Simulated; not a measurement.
# Sn: the effect of target pressure

The system is Sn.

```
CELL_PARAMETERS angstrom
-1.89465 1.89465 1.89465
1.89465 -1.89465 1.89465
1.89465 1.89465 -1.89465
ATOMIC_POSITIONS crystal
Sn 0.00000 0.00000 0.00000
```

This isn't the form of Sn at room conditions, which is tetragonal (white tin).

Alike in all runs:

* Program: an electronic-structure code
* Task: relaxation of cell and atoms
* Functional: PBEsol
* Potentials or basis: built-in PAW
* Cutoff: 420 eV (not typed: the program's choice for these potentials)
* k mesh: 10 × 10 × 10
* Occupations: fermi-dirac, width 0.05 eV
* Spin: no spin polarisation

Each run relaxes the cell or the atoms first.

```tsv
target pressure	relaxed volume (Å³/atom)
0 GPa	25.98
2 GPa	?
5 GPa	24.08
10 GPa	22.80
20 GPa	21.04
30 GPa	19.80
```

**Question.** What does the run with target pressure 2 GPa give?

**Answer.** Relaxed volume 25.10 Å³/atom.

Worked out: In Murnaghan's law V^(-B') rises as a straight line in P. The other rows fit best with B' = 4.6, V0 = 25.99 Å³/atom and B0 = 56 GPa, which gives 25.14 Å³/atom at 2 GPa, against the run's 25.10.

Caveats: the plane-wave basis is chosen anew once the cell has moved, so the energies of steps on either side of that aren't comparable; the PAW data sets come from PBE, with cores solved anew for the run's functional, which leaves a small shift of forces and pressure; the volume moved by over 15 % (some runs).

Cost: 6 timed runs behind this (PBEsol cell relaxation) took 2.9 to 4.1 s of wall time each (median 3.7 s), on 2 threads of Arm Neoverse V1. Launch command: `dft run input.yaml --threads 2 --pin off --max-ram 5632MiB --backend cpu --events-out ev --progress --plain --runs-dir out`. The hosts were shared with other jobs. The program was a development build.
